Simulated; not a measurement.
Runs of the program on Eu. It takes space group Im-3m (No. 229, cubic). The conventional cell has a = 4.606 Å, b = 4.606 Å, c = 4.606 Å, α = 90.00°, β = 90.00°, γ = 90.00°. Around Eu (site symmetry m-3m) lie 8 Eu at 3.99 Å.

```csv
level,cutoff (eV),pressure (GPa),moment (μB)
PBE,157,-1.5,(c)
PBEsol,157,(b),7.37
LDA,158,-3.5,7.29
r2SCAN,157,-1.1,(a)
```

Alike in all rows: task band structure; potentials or basis all-electron LAPW, scalar-relativistic; spin collinear, ferromagnetic start; cell as given; k mesh 8 × 8 × 8; smearing fermi-dirac 0.05 eV; basis error allowed 0.001 eV/atom.

**Question.** Fill in the values left out.

**Answer.** (a) 7.75; (b) -2.5; (c) 7.36.

Caveats: an open f shell can end in a state above the lowest.

Run times: 4 timed runs behind this needed 3 to 8.5 s of wall time each, on 2 threads of AMD EPYC 9R45 (Zen 5). The hosts were shared with other jobs. The program was a development build.
